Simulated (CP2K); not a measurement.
MgZnO2:

```
CELL_PARAMETERS angstrom
3.30570 0.00000 0.00000
-1.65285 2.86282 0.00000
0.00000 0.00000 5.20910
ATOMIC_POSITIONS crystal
Zn 0.66667 0.33333 0.00318
Mg 0.33333 0.66667 0.49674
O 0.66667 0.33333 0.38934
O 0.33333 0.66667 0.88273
```

The cell comes from a database or a generator and needn't be the stable form of this composition.

Base run:

```yaml
Program: CP2K 2026.2
Functional: PBEsol
Potentials_or_basis: POTENTIAL_UZH Zn GTH-PBE-q12, Mg GTH-PBE-q10, O GTH-PBE-q6; TZVP-MOLOPT-PBE-GTH basis
Density_cutoff: 19048 eV
k_mesh: 9 × 9 × 5
Occupations: fermi-dirac, width 0.01 eV
Spin: no spin polarisation
```

Its results: band gap on the k mesh 1.50 eV, direct.

**Question.** The run is repeated on the same cell with these changes: functional from PBEsol to TB-mBJ; occupations from fermi-dirac, width 0.01 eV to fermi-dirac, width 0.05 eV. What comes out?

**Answer.** Band gap on the k mesh 0.85 eV, direct.

Caveats: the basis of atomic orbitals isn't converged, which shifts pressures, moduli and gaps; this is a model potential without an energy functional, so only levels have meaning (some runs).

Wall time of the runs with 4 atoms in the input: PBEsol band structure, 2.7 min; TB-mBJ band structure, 8.6 min. They ran on 3 MPI ranks of AMD EPYC 7571. Launch command: `OMP_NUM_THREADS=1 mpirun -n 3 cp2k.psmp -i mgzno2_bands.inp -o mgzno2_bands.out`. This isn't a like-for-like benchmark. The hosts were shared with other jobs.
